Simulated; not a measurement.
NbRu: what symmetry allows forces and stress to be

```
Nb Ru
1.0
     3.07965    0.06000   -0.00192
     0.06000    3.07965   -0.00192
    -0.00216   -0.00216    3.45466
Nb Ru
1 1
Direct
  0.94107 0.05893 0.00000
  0.55893 0.44107 0.50000
```

These are results of DFT PBE, scalar-relativistic, plane waves, PAW, not measurements.

Cutoff 420 eV; k points 12×12×10 on the computed 2-atom cell (Γ-centred); Gaussian smearing, width 0.10 eV; no spin polarisation.

This distorted cell has space group C2, with 2 operations.

Q: Without a calculation: in which directions can each atom feel a force?

A: A force must be left unchanged by every operation that keeps its atom in place, so it lies in the space that those operations leave fixed. Atoms that the group maps onto each other feel forces of one size.
```tsv
atom	site symmetry	operations at the site	equivalent to atom	allowed force (Cartesian)
Nb1	2	2	1	along (0.71, -0.71, 0.00)
Ru2	2	2	2	along (0.71, -0.71, 0.00)
```

That leaves 2 independent force components of 6, tied by 1 condition that the forces sum to zero, so 1 remains. A relaxation in this cell that keeps the symmetry moves the atoms in these directions alone.

Q: And the stress tensor?

A: It must be invariant under the point group, which leaves 4 independent components: xx = yy, yz = xz.

Q: Do the computed values obey this?

A: Yes. Forces (eV/Å):
```
Nb1  1.910 -1.910  0.000
Ru2 -1.910  1.910  0.000
```

Stress (GPa, compression positive, xx yy zz yz xz xy): 7.45 7.45 19.44 0.06 0.06 -6.40. The program imposes the same operations on density, forces and stress, so this confirms the analysis and is no independent test of the calculation.

Time and hardware: the PBE single point behind this (2 atoms in its input) took 24 s of wall time on one thread (processor not recorded). Command: `dft run input.yaml --threads 1 --pin off --max-ram 1331MiB --backend cpu --events-out ev --progress --plain --runs-dir out`. The program was a development build.
